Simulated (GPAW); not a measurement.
# HfS2 (P-3m1) in GPAW: notebook, part 3 of 4

GPAW 26.7.0.

## 4. Band structure, SCAN, spin-orbit coupling, no magnetisation

The input, run.py:

```python
import numpy as np
from ase.dft.bandgap import bandgap
from ase.io import read, write
from ase.units import GPa
from gpaw import GPAW, PW
from gpaw.spinorbit import soc_eigenstates

atoms = read('HfS2.xyz')

calc = GPAW(mode=PW(600),
            xc='MGGA_X_SCAN+MGGA_C_SCAN',
            kpts={'size': (6, 6, 3), 'gamma': True},
            occupations={'name': 'fermi-dirac', 'width': 0.05},
            nbands=24,
            convergence={'density': 1e-05, 'energy': 1e-05},
            maxiter=150,
            txt='gpaw.txt')
atoms.calc = calc
energy = atoms.get_potential_energy()
forces = atoms.get_forces()
stress = atoms.get_stress()
calc.write('gs.gpw')
write('result.traj', atoms)
print(f'Energy: {energy:.6f} eV')
print('Forces (eV/A):')
print(forces.round(4))
print('Stress (GPa):', (stress / GPa).round(3))
print('Fermi level:', round(calc.get_fermi_level(), 4), 'eV')
print(f'Gap: {bandgap(calc)[0]:.4f} eV, direct: {bandgap(calc, direct=True)[0]:.4f} eV')

path = atoms.cell.bandpath('GMKGALHA,LM,KH', npoints=60, eps=1e-4)
bs_calc = calc.fixed_density(kpts=path, symmetry='off', nbands=38,
                             convergence={'bands': 'CBM+6.0', 'eigenstates': 1e-6}, txt='bands.txt')
bs = bs_calc.band_structure()
bs.write('bs.json')
print(f'Gap on the path: {bandgap(bs_calc)[0]:.4f} eV')

soc = soc_eigenstates(bs_calc, theta=90, phi=45, ignore_xc_potential=True)
np.savetxt('soc_bands.dat', soc.eigenvalues(), fmt='%.4f')
mesh = soc_eigenstates('gs.gpw', theta=90, phi=45, ignore_xc_potential=True)
np.savetxt('soc_mesh.dat', mesh.eigenvalues(), fmt='%.4f')
print('Fermi level with spin-orbit coupling:', round(mesh.fermi_level, 4), 'eV')
```

The input, HfS2.xyz:

```xyz
3
Lattice="3.6396641800 0.0000000000 0.0000000000 -1.8198320900 3.1520416411 0.0000000000 0.0000000000 0.0000000000 6.0555624700" Properties=species:S:1:pos:R:3 pbc="T T T"
Hf     0.0000000000      0.0000000000      0.0000000000
S     -0.0000000002      2.1013610942      1.4294031071
S      1.8198320902      1.0506805469      4.6261593629
```

Potentials or basis: GPAW PAW data sets (gpaw-data 1.2.1), pw.

Command:

```sh
> OMP_NUM_THREADS=1 python run.py
```

gpaw.txt:

```text
__  _  _
 | _ |_)|_||  |
 |__||  | ||/\| - 26.7.0

Input parameters:
  mode=PW(ecut=600.0),
  convergence={'density': 1e-05, 'energy': 1e-05},
  kpts=MonkhorstPack(size=(6, 6, 3), gamma=True),
  maxiter=150,
  nbands=24,
  occupations=Occupations(name='fermi-dirac', width=0.05),
  xc=XC(name='MGGA_X_SCAN+MGGA_C_SCAN')

Diagonalizing LCAO Hamiltonian
Converting LCAO to pw mode

            S

        S

       Hf

Atoms  # Å, Bohr magnetons
|   | symbol |         x |        y |        z |    initial magnetic moments |
|---|--------|-----------|----------|----------|-----------------------------|
| 0 |     Hf |  0.000000 | 0.000000 | 0.000000 | ( 0.0000,  0.0000,  0.0000) |
| 1 |      S | -0.000000 | 2.101361 | 1.429403 | ( 0.0000,  0.0000,  0.0000) |
| 2 |      S |  1.819832 | 1.050681 | 4.626159 | ( 0.0000,  0.0000,  0.0000) |

Unit cell  # Å
| periodic |         x |        y |        z |  lengths |     angles |
|----------|-----------|----------|----------|----------|------------|
|      yes |  3.639664 | 0.000000 | 0.000000 | 3.639664 |  90.000000 |
|      yes | -1.819832 | 3.152042 | 0.000000 | 3.639664 |  90.000000 |
|      yes |  0.000000 | 0.000000 | 6.055562 | 6.055562 | 120.000000 |

Number of symmetries: 12
Symmetry operations  # r_c * U_cc + t_c -> r_c
|    | kind |            matrix            |
|----|------|------------------------------|
|  0 |  σ   |  1, 1, 0,  0,-1, 0,  0, 0, 1 |
|  1 |  S6  |  1, 1, 0, -1, 0, 0,  0, 0,-1 |
|  2 |  E   |  1, 0, 0,  0, 1, 0,  0, 0, 1 |
|  3 |  C2  |  1, 0, 0, -1,-1, 0,  0, 0,-1 |
|  4 |  C2  |  0, 1, 0,  1, 0, 0,  0, 0,-1 |
|  5 |  C3  |  0, 1, 0, -1,-1, 0,  0, 0, 1 |
|  6 |  S6  |  0,-1, 0,  1, 1, 0,  0, 0,-1 |
|  7 |  σ   |  0,-1, 0, -1, 0, 0,  0, 0, 1 |
|  8 |  σ   | -1, 0, 0,  1, 1, 0,  0, 0, 1 |
|  9 |  i   | -1, 0, 0,  0,-1, 0,  0, 0,-1 |
| 10 |  C3  | -1,-1, 0,  1, 0, 0,  0, 0, 1 |
| 11 |  C2  | -1,-1, 0,  0, 1, 0,  0, 0,-1 |

BZ-sampling:
  Number of BZ points: 108
  Number of IBZ points: 17

  Monkhorst-Pack size: [6, 6, 3]
  Monkhorst-Pack shift: [0.08333333333333333, 0.08333333333333333, 0.0]

K-points  # in reciprocal-cell coordinates
|     |                                coordinates |     weight |
|-----|--------------------------------------------|------------|
|   0 | (  0.00000000,   0.00000000,   0.00000000) | 0.00925926 |
|   1 | (  0.00000000,   0.00000000,   0.33333333) | 0.01851852 |
|   2 | (  0.16666667,   0.00000000,  -0.33333333) | 0.05555556 |
|   3 | (  0.16666667,   0.00000000,   0.00000000) | 0.05555556 |
|   4 | (  0.16666667,   0.00000000,   0.33333333) | 0.05555556 |
|   5 | (  0.33333333,  -0.16666667,   0.00000000) | 0.05555556 |
|   6 | (  0.33333333,  -0.16666667,   0.33333333) | 0.11111111 |
|   7 | (  0.33333333,   0.00000000,  -0.33333333) | 0.05555556 |
|   8 | (  0.33333333,   0.00000000,   0.00000000) | 0.05555556 |
|   9 | (  0.33333333,   0.00000000,   0.33333333) | 0.05555556 |
| ... |                                            |            |
|  16 | (  0.50000000,   0.50000000,   0.33333333) | 0.05555556 |

Plane wave coefficients: 2331
Cutoff: 600.0 eV

Spin-components: 1 (collinear spins)
Bands:           24
Projectors:      16
Spin-degeneracy: 2
Datatype:        complex128

Parallelization:
  kpt:    1
  domain: 1
  band:   1

Density:
  Valence electrons: 24.0
  Components: 1
  Grid points: [21 21 35]
  Charge: 0.0  # |e|

Potential:
  Grid points: [21 21 35]

species:
  Hf:
    name:    Hafnium
    Z:       72.0
    valence: 12
    core:    60
    charge:  0.0  # [|e|]
    compensation charges:
      type: gauss
      rc: 0.41  # [Å]
      lmax: 2
    cutoffs:
      filter: 2.36  # [Å]
      core: 4.02  # [Å]
    projectors
    | kind |    occ | energy [eV] | rcut [Å] |
    |------|--------|-------------|----------|
    |   5s |  2.000 |     -66.831 |    1.397 |
    |   6s |  2.000 |      -5.097 |    1.397 |
    |   5p |  6.000 |     -35.599 |    1.307 |
    |   6p |  0.000 |      -1.401 |    1.307 |
    |   5d |  2.000 |      -2.699 |    1.334 |
    |    d |        |      24.513 |    1.334 |

    Using partial waves for Hf as LCAO basis

  S:
    name:    Sulfur
    Z:       16.0
    valence: 6
    core:    10
    charge:  0.0  # [|e|]
    compensation charges:
      type: gauss
      rc: 0.24  # [Å]
      lmax: 2
    cutoffs:
      filter: 1.77  # [Å]
      core: 1.66  # [Å]
    projectors
    | kind |    occ | energy [eV] | rcut [Å] |
    |------|--------|-------------|----------|
    |   3s |  2.000 |     -17.254 |    0.974 |
    |   3p |  4.000 |      -7.008 |    0.979 |
    |    s |        |       9.957 |    0.974 |
    |    p |        |      20.203 |    0.979 |
    |    d |        |       0.000 |    0.900 |

    Using partial waves for S as LCAO basis

Reference energy: -431601.355070  # eV

eigensolver:
  PPCG
  Converge bands: occupied
  niter=2

density mixing:
  MSR1-Mixer
  Pratt-step length: 0.05
  Maximum mixing coefficient: 0.75
  Old densities: 10
  SVD Regularization: 0.005
  Good broyden scale: 1.0
  Trust region scale: 1.0
  Backstep threshold: 4.0
  History deletion threshold: 6.0
  Fourier metric: weight=20.0, sigma=0.015

occupation numbers:
  Fermi-Dirac:
    width: 0.0500  # eV

poisson solver:
  ecut: 4800.0  # eV

xc functional:
  name: MGGA_X_SCAN+MGGA_C_SCAN with 2 nearest neighbor stencil

convergence criteria:
- Maximum integral of absolute [dens]ity change: 1e-05 electrons / valence electron
- Maximum [total energy] change in last 3 cyles: 1e-05 eV / valence electron
- Maximum integral of absolute [eigenst]ate change: 4e-08 eV^2 / valence electron
maximum number of iterations: 150

SCF iterations
|iter     | |      energy | eigst |  dens |
|---------|-|-------------|-------|-------|
|iter:   1| |  -69.652909 | -0.01 |       |
|iter:   2| |  -65.094830 | -1.24 | -1.04 |
|iter:   3| |  -64.801514 | -1.08 | -1.06 |
|iter:   4| |  -64.738356 | -2.00 | -1.42 |
|iter:   5| |  -64.732116 | -2.61 | -1.69 |
|iter:   6| |  -64.733727 | -3.01 | -1.97 |
|iter:   7| |  -64.734039 | -4.20 | -2.73 |
|iter:   8| |  -64.734003 | -5.36 | -3.26 |
|iter:   9| |  -64.734005c| -6.65 | -3.97 |
|iter:  10| |  -64.734004c| -7.68c| -4.64 |
|iter:  11| |  -64.734004c| -8.13c| -5.47c|

Converged in 11 steps
Energy contributions relative to reference atoms: (reference = -431601.355070)

Energy contributions:
  Kinetic:          17.279482
  Coulomb:         -19.441238
  Zero:             -0.453197
  External:          0.000000
  Xc:              -62.119051
  Entropy:          -0.000000
  Spinorbit:         0.000000
  ----------------------------
  Free energy:     -64.734004
  Extrapolated:    -64.734004

dipole moment: (-6.615629, -11.458605, -22.013764)  # |e|*Ang

Fermi level: 5.277
Eigenvalues  # (at kpt = [0.000, 0.000, 0.000])
| band index |      eig [eV] | occ [0-2] |
|------------|---------------|-----------|
|          0 |       -58.307 |     2.000 |
|        ... |               |           |
|          4 |        -9.072 |     2.000 |
|          5 |        -7.357 |     2.000 |
|          6 |        -0.114 |     2.000 |
|          7 |         1.622 |     2.000 |
|          8 |         1.622 |     2.000 |
|          9 |         4.464 |     2.000 |
[... 8 lines left out ...]
|         18 |        11.066 |     0.000 |
|         19 |        14.750 |     0.000 |
|        ... |               |           |
|         23 |        19.403 |     0.000 |

Gap: 1.573 eV
Transition (v -> c):
  (s=0, k=3, n=11, [0.17, 0.00, 0.00]) -> (s=0, k=16, n=12, [0.50, 0.50, 0.33])
Direct/indirect transitions are different
Direct gap: 2.286 eV
Transition at: (s=0, k=3, n=11, [0.17, 0.00, 0.00])

Forces  # eV/Ang
|        x |        y |        z |
|----------|----------|----------|
| -0.00000 |  0.00000 |  0.00000 |  # Hf   0
|  0.00000 |  0.00000 | -0.05559 |  # S    1
|  0.00000 | -0.00000 |  0.05559 |  # S    2

Stress tensor  # eV/Ang^3
|        x |         y |         z |
|----------|-----------|-----------|
| 0.003210 |  0.000000 |  0.000000 |
| 0.000000 |  0.003210 | -0.000000 |
| 0.000000 | -0.000000 |  0.002744 |

# Writing to gs.gpw (mode='')
```

Hardware: 1 thread of Intel Xeon Platinum 8488C (Sapphire Rapids), shared host.

Results:

```yaml
Free_energy: -64.7340 eV
Pressure: -0.5 GPa
Largest_force: 0.056 eV/Å
Band_gap_on_the_k_mesh: 1.49 eV, indirect (least direct gap 2.22 eV)
Band_gap_along_the_path: 1.44 eV, indirect (least direct gap 2.22 eV)
```

Forces in eV/Å, atoms in the order of the input:
```
Hf   0.000  0.000  0.000
S    0.000  0.000 -0.056
S    0.000  0.000  0.056
```

Levels at the corners of the path, in eV from the valence-band top:
```csv
point,band 20,band 21,band 22,band 23,band 24,band 25,band 26,band 27,band 28,band 29
Γ,-0.22,-0.03,-0.03,0.00,0.00,2.22,2.22,2.27,2.27,3.06
M,-2.46,-1.82,-1.82,-1.27,-1.27,1.59,1.59,4.19,4.19,4.49
K,-2.16,-2.08,-2.08,-1.65,-1.65,2.89,2.89,3.90,3.90,4.19
Γ,-0.22,-0.03,-0.03,0.00,0.00,2.22,2.22,2.27,2.27,3.06
A,-1.67,-0.25,-0.25,-0.09,-0.09,2.20,2.20,2.25,2.25,3.34
L,-2.37,-1.20,-1.20,-0.86,-0.86,1.44,1.44,4.20,4.20,4.51
H,-2.08,-1.86,-1.86,-1.86,-1.86,3.05,3.05,3.65,3.65,3.90
A,-1.67,-0.25,-0.25,-0.09,-0.09,2.20,2.20,2.25,2.25,3.34
L,-2.37,-1.20,-1.20,-0.86,-0.86,1.44,1.44,4.20,4.20,4.51
M,-2.46,-1.82,-1.82,-1.27,-1.27,1.59,1.59,4.19,4.19,4.49
K,-2.16,-2.08,-2.08,-1.65,-1.65,2.89,2.89,3.90,3.90,4.19
H,-2.08,-1.86,-1.86,-1.86,-1.86,3.05,3.05,3.65,3.65,3.90
```

Caveat: spin-orbit coupling was added after a scalar SCF, so levels and gaps hold it while energy, forces, pressure and moments don't; this program's spin-orbit splittings come out too wide for heavy elements; the PAW data sets were made with another functional, which shifts forces and pressure a little.

(Continued in part 4 of 4.)
